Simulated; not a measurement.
# Al2O3 (Cmc2_1): band structure with PBEsol

Aim: the band structure of Al2O3 with PBEsol.

Everything below comes from runs of the program. Logs are shortened: lines on timing, memory, paths and dates and some standing lists are left out, and cuts for length are marked.

### 1 The crystal as given

Symmetry: Cmc2_1, No. 36, orthorhombic system. The conventional cell has a = 9.671 Å, b = 5.504 Å, c = 4.925 Å, α = 90.00°, β = 90.00°, γ = 90.00°. Al (site symmetry 1) is surrounded by 4 O at 1.68 to 1.80 Å. O (site symmetry m) is surrounded by 2 Al at 1.68 Å. O (site symmetry 1) has 3 Al at 1.78 to 1.80 Å as nearest neighbours.

Measurements of this composition are mostly on another form, of space group No. 167.

### 2 Band structure, PBEsol

The input, input.yaml:

```yaml
crystal:
  lattice:
    - [4.83555843, -2.75216853, 0.0]
    - [4.83555843, 2.75216853, 0.0]
    - [0.0, 0.0, 4.92453293]
  atoms:
    - { symbol: Al, position: [0.00767102, 0.32863678, 0.93177223] }
    - { symbol: Al, position: [0.67136322, 0.99232898, 0.93177223] }
    - { symbol: Al, position: [0.32863678, 0.00767102, 0.43177223] }
    - { symbol: Al, position: [0.99232898, 0.67136322, 0.43177223] }
    - { symbol: O, position: [0.21910179, 0.78089821, 0.4891512] }
    - { symbol: O, position: [0.10106287, 0.34116399, 0.58752217] }
    - { symbol: O, position: [0.65883601, 0.89893713, 0.58752217] }
    - { symbol: O, position: [0.34116399, 0.10106287, 0.08752217] }
    - { symbol: O, position: [0.89893713, 0.65883601, 0.08752217] }
    - { symbol: O, position: [0.78089821, 0.21910179, 0.9891512] }
hamiltonian:
  xc: pbesol
  pseudopotentials: { kind: paw }
kpoints:
  mp_grid: { grid: [6, 6, 6] }
  band_path:
    path:
      - [[0.0, 0.0, 0.0], [0.3309835456, -0.3309835456, 0.0], [0.0, -0.5, 0.0], [0.0, -0.5, -0.5], [0.3309835456, -0.3309835456, -0.5], [0.0, 0.0, -0.5], [0.0, 0.0, 0.0], [-0.5, -0.5, 0.0], [-0.3309835456, -0.6690164544, 0.0], [-0.3309835456, -0.6690164544, -0.5], [-0.5, -0.5, -0.5], [-0.5, -0.5, 0.0]]
      - [[0.0, 0.0, -0.5], [-0.5, -0.5, -0.5]]
    npoints: 10
scf:
  occupations: { method: fermi_dirac, width: 0.05 }
  n_extra_bands: 25
output:
  forces: true
  stress: true
  eigenvalues: true
  fatbands: true
  write_density: true
  write_potential: true
  elf: true
  volumetric_format: npy
```

Potentials or basis: built-in PAW.

Run with:

```console
$ dft run input.yaml --threads 4 --pin off --max-ram 11264MiB --backend cpu --events-out ev --progress --plain --runs-dir out
```

The program printed:

```text
Warning: RAYON_NUM_THREADS=4 ignored (pool sized by the plan → 4); use --threads N
scf.n_extra_bands = 25 over 24 filled bands (N_el = 48.0): the run solves 49 bands
Engine: dft, aarch64-unknown-linux-gnu
Pseudopotentials: kind: paw
Pseudopotential: Al, paw, valence charge 3, recommended cutoff 420 eV (normal), Al.paw
Pseudopotential: O, paw, valence charge 6, recommended cutoff 420 eV (normal), O.paw
Functional definition: PBEsol
  exchange = pbesol_x
  correlation = pbesol_c
Crystal: 10 atoms, lattice volume = 131.074 Å³
Basis set: ecut = 420 eV, 2557 PW (Γ), exchange–correlation on 80×80×72 points (8 copies of the dense FFT grid, shifted against one another)
Bands: 49, of which v1, the nominal top of the filled ones, is band 24 counted from 1 (23 counted from 0)
Symmetry: 4 space group operations
Space group: Cmc21 (ITA 36), of the structure as read, at distance tolerance 5.1e-5 Å
k-points: 52 of 216 (time reversal used)
Non-local potential: Al, projectors of the file, l = 0: 2, l = 1: 2, l = 2: 1
Non-local potential: O, projectors of the file, l = 0: 2, l = 1: 2, l = 2: 1
PAW form: soft (Blöchl's): semilocal exchange-correlation on the pseudo side does not see the compensation charge
PAW frozen core: Al, regenerated for the run's functional, and the local potential with it (the file was generated under x = pbe(κ = 0.804, μ = 0.2195149727645171), c = pbe(β = 0.06672455060314922))
PAW frozen core: O, regenerated for the run's functional, and the local potential with it (the file was generated under x = pbe(κ = 0.804, μ = 0.2195149727645171), c = pbe(β = 0.06672455060314922))
PAW one-centre angular grid: Al, 110 points (default); XC on 64 Gauss nodes
PAW one-centre angular grid: O, 110 points (default); XC on 64 Gauss nodes
Initial density: superposition of atomic densities (neutral atoms: chi_scale 0, normalization atom), corrected by the library's trained network
Initial wavefunctions: pseudopotential atomic-orbital guess
Functional: x = pbesol(κ = 0.804, μ = 0.12345679012345678), c = pbesol(β = 0.046)
SCF iter   1: F=—  HF=-5477.538094 eV  |F-HF|=—  |Δ(HF+E_count)|=         —  Δρ=1.13e-2  dr2=1.36e-1  ethr=1.77e-3  ⟨swp⟩=5.8  Hψ=12475  notcnv=0  defer=434
preconditioner: auto → Resta (q_TF=auto, 2.308 Å⁻¹)  ε∞=2.5  [insulator: Δε(μ)=4.153 eV  Ē_g=18.610 eV  σ=0.050 eV  W_gap=1.00  n_scr=26 (ndim 8)  ℏωp=22.5 eV  f_vac=0.123  D(μ)=0.00/eV (n_scr^D=0)  ε∞_Penn≈2.5]
SCF iter   2: F=—  HF=-5477.500621 eV  |F-HF|=—  |Δ(HF+E_count)|=   3.75e-2  Δρ=2.36e-3  dr2=3.28e-3  ethr=2.82e-4  ⟨swp⟩=3.0  Hψ=4576  notcnv=0  defer=925
SCF iter   3: F=—  HF=-5477.500640 eV  |F-HF|=—  |Δ(HF+E_count)|=   1.88e-5  Δρ=7.80e-4  dr2=6.26e-4  ethr=6.84e-6  ⟨swp⟩=2.0  Hψ=2691  notcnv=0  defer=925
SCF iter   4: F=—  HF=-5477.501262 eV  |F-HF|=—  |Δ(HF+E_count)|=   6.22e-4  Δρ=4.81e-4  dr2=2.59e-4  ethr=1.30e-6  ⟨swp⟩=2.1  Hψ=2660  notcnv=0  defer=925
SCF iter   5: F=—  HF=-5477.501298 eV  |F-HF|=—  |Δ(HF+E_count)|=   3.57e-5  Δρ=7.14e-5  dr2=8.10e-6  ethr=5.40e-7  ⟨swp⟩=2.4  Hψ=2519  notcnv=0  defer=925
SCF iter   6: F=—  HF=-5477.501375 eV  |F-HF|=—  |Δ(HF+E_count)|=   7.74e-5  Δρ=3.36e-5  dr2=9.76e-7  ethr=1.69e-8  ⟨swp⟩=2.0  Hψ=2635  notcnv=0  defer=925
SCF iter   7: F=-5477.501376 eV  HF=-5477.501376 eV  |F-HF|=4.18e-8  |Δ(HF+E_count)|=   5.34e-7  Δρ=5.16e-6  dr2=2.63e-8  ethr=2.08e-10  ⟨swp⟩=16.0  Hψ=20586  notcnv=0
SCF 1 converged in 7 iterations: F = -5477.501376 eV  dr2 = 2.63e-8
NSCF: frozen V_eff on 122 k-points
SCF converged after 7 iterations
Free energy (F): -5477.501376 eV
Harris-Foulkes:  -5477.501376 eV  (|F-HF|=4.18e-8)
Internal energy: -5477.501376 eV  (E = F + TS)
E sigma→0 (E₀):  -5477.501376 eV
Fermi energy:    4.817219 eV
--- Per-component energies (eV) ---
  E_band       = -180.554902
  E_kinetic    = 1166.943008
  E_local      = -2948.274231  (includes V_loc(G=0)·N_el)
  E_nonlocal   = 331.165721
  E_hartree    = 1094.035424
  E_xc         = -599.382003
  E_vxc        = -683.325823  (∫ρ·V_xc dr)
  E_paw        = -2738.982746  (= ΣΔE_a)
  E_vpaw       = -235.154869  (= ΣTr[D̂ρ^β])
  E_aug_tail   = 0.015146  (compensation charges beyond the density's cutoff)
  E_ewald      = -1783.309977
  E_core_change = 0.288284  (= ΣΔE_core)
  E_smearing   = -0.000000  (= −TS)
  E_closure    = -0.000000  (closes the sum)
  Σ components = -5477.501376   (vs F -5477.501376, Δ=0.00e0)
--- Forces (eV/Å), atoms counted from 1 ---
  atom   1  Al    -0.08140998     0.00818196    -0.01618329
  atom   2  Al     0.08140998     0.00818196    -0.01618329
  atom   3  Al    -0.08140998    -0.00818196    -0.01618329
  atom   4  Al     0.08140998    -0.00818196    -0.01618329
  atom   5  O      0.00000000    -0.05829001     0.06656155
  atom   6  O      0.01633850    -0.00588992    -0.01709647
  atom   7  O     -0.01633850    -0.00588992    -0.01709647
  atom   8  O      0.01633850     0.00588992    -0.01709647
  atom   9  O     -0.01633850     0.00588992    -0.01709647
  atom  10  O      0.00000000     0.05829001     0.06656155
  max |Σ_I F_I| component: 4.06e-6 eV/Å
--- Stress (GPa, compression-positive) ---
        1.815542       0.000000       0.000000
        0.000000       1.789697       0.000000
        0.000000       0.000000       1.808559
  P = ⅓ Tr σ = 1.8046 GPa (18.046 kbar)
--- Band table (eV; the first three rows and the last of 52) ---
  k-point 0: bands = ["-15.9421", "-14.7892", "-14.7620", "-14.6476", "-13.0793", "-13.0460", "-3.5491", "-3.2726", "-3.2639", "-1.9785", "-1.6220", "-1.4499", "-0.5285", "-0.5002", "-0.3269", "0.0809", "0.8877", "0.9320", "1.0707", "1.1733", "1.7398", "2.1259", "2.5666", "2.6055", "6.8447", "11.1184", "11.3126", "11.6242", "11.8212", "12.0223", "12.5152", "12.5703", "12.8383", "12.9377", "13.6931", "13.9187", "14.4663", "15.0745", "15.9882", "16.2176", "16.8180", "17.3137", "17.6004", "17.9087", "18.6806", "19.1237", "19.4215", "20.2452", "20.5396"]
  k-point 1: bands = ["-15.8746", "-14.8565", "-14.7769", "-14.6541", "-13.0747", "-13.0444", "-3.4549", "-3.4245", "-3.3295", "-1.8717", "-1.4130", "-1.3385", "-0.5766", "-0.4314", "-0.3792", "-0.1298", "0.9163", "0.9271", "0.9995", "1.0462", "1.8493", "2.1132", "2.5467", "2.5754", "7.2320", "11.1258", "11.2649", "11.3214", "11.5396", "12.0578", "12.1782", "12.4310", "12.8126", "13.1493", "13.7931", "14.2066", "14.8331", "15.4127", "15.7282", "16.2337", "16.9543", "17.1240", "17.3359", "17.8850", "18.6736", "18.8524", "19.5174", "20.6166", "20.7975"]
  k-point 2: bands = ["-15.6835", "-15.1000", "-14.7452", "-14.6741", "-13.0633", "-13.0444", "-3.7250", "-3.6848", "-2.7235", "-1.6127", "-1.3646", "-1.0165", "-0.7585", "-0.7290", "-0.5126", "-0.1649", "0.8724", "0.8834", "0.9376", "0.9672", "2.0468", "2.1346", "2.5028", "2.5029", "8.1555", "10.3458", "10.8028", "11.0647", "11.4286", "11.8839", "11.9152", "12.6550", "12.9215", "13.4237", "14.4155", "14.6015", "15.1263", "15.4099", "15.8044", "16.2977", "16.3818", "16.7028", "17.1808", "18.0360", "18.5664", "18.8423", "19.8469", "21.0312", "21.3160"]
  k-point 51: bands = ["-15.3454", "-15.3454", "-14.7247", "-14.7247", "-13.1416", "-13.1416", "-3.4644", "-3.4644", "-2.1563", "-2.1563", "-0.9995", "-0.9995", "-0.6715", "-0.6715", "-0.3903", "-0.3903", "0.2342", "0.2342", "1.2440", "1.2440", "1.8651", "1.8651", "2.3736", "2.3736", "10.2092", "10.2092", "10.6171", "10.6171", "11.0717", "11.0717", "12.3675", "12.3675", "13.6083", "13.6083", "14.8847", "14.8847", "15.0051", "15.0051", "16.0645", "16.0645", "16.6355", "16.6355", "17.3083", "17.3083", "18.9835", "18.9835", "20.0154", "20.0154", "20.3260"]
```

Run time: 36 s. Hardware: 4 threads of Arm Neoverse V1, shared host; peak memory 0.77 GiB.

Results:

```
Free energy             : -5477.5014 eV
Pressure                : 1.8 GPa
Largest force           : 0.088 eV/Å
Band gap on the k mesh  : 4.24 eV, direct
Band gap along the path : 4.24 eV, direct
```

Forces in eV/Å, atoms in the order of the input:
```
Al  -0.081  0.008 -0.016
Al   0.081  0.008 -0.016
Al  -0.081 -0.008 -0.016
Al   0.081 -0.008 -0.016
O    0.000 -0.058  0.067
O    0.016 -0.006 -0.017
O   -0.016 -0.006 -0.017
O    0.016  0.006 -0.017
O   -0.016  0.006 -0.017
O    0.000  0.058  0.067
```

Levels at the corners of the path, in eV from the valence-band top:
```tsv
point	band 20	band 21	band 22	band 23	band 24	band 25	band 26	band 27	band 28	band 29
Γ	-1.43	-0.87	-0.48	-0.04	0.00	4.24	8.51	8.71	9.02	9.21
X	-1.39	-0.88	-0.39	-0.30	-0.27	6.81	7.18	7.65	8.87	9.05
S	-1.68	-0.67	-0.44	-0.24	-0.22	6.43	6.88	8.68	8.99	9.28
R	-1.96	-0.48	-0.48	-0.12	-0.12	7.56	7.56	8.17	8.17	8.37
A	-1.65	-0.67	-0.67	-0.13	-0.13	7.83	7.83	7.98	7.98	8.37
Z	-1.63	-0.45	-0.45	-0.15	-0.15	6.66	6.66	8.05	8.05	8.97
Γ	-1.43	-0.87	-0.48	-0.04	0.00	4.24	8.51	8.71	9.02	9.21
Y	-1.17	-0.93	-0.62	-0.23	-0.20	6.07	7.13	8.55	8.69	8.98
X1	-1.39	-0.88	-0.39	-0.30	-0.27	6.81	7.18	7.65	8.87	9.05
A1	-1.65	-0.67	-0.67	-0.13	-0.13	7.83	7.83	7.98	7.98	8.37
T	-1.36	-0.74	-0.74	-0.23	-0.23	7.60	7.60	8.01	8.01	8.46
Y	-1.17	-0.93	-0.62	-0.23	-0.20	6.07	7.13	8.55	8.69	8.98
Z	-1.63	-0.45	-0.45	-0.15	-0.15	6.66	6.66	8.05	8.05	8.97
T	-1.36	-0.74	-0.74	-0.23	-0.23	7.60	7.60	8.01	8.01	8.46
```

Caveat: the pressure holds a Pulay correction of +0.6 GPa for the finite cutoff; the PAW data sets come from PBE, with cores solved anew for the run's functional, which leaves a small shift of forces and pressure. As with any semilocal functional, this PBEsol gap is likely too small.
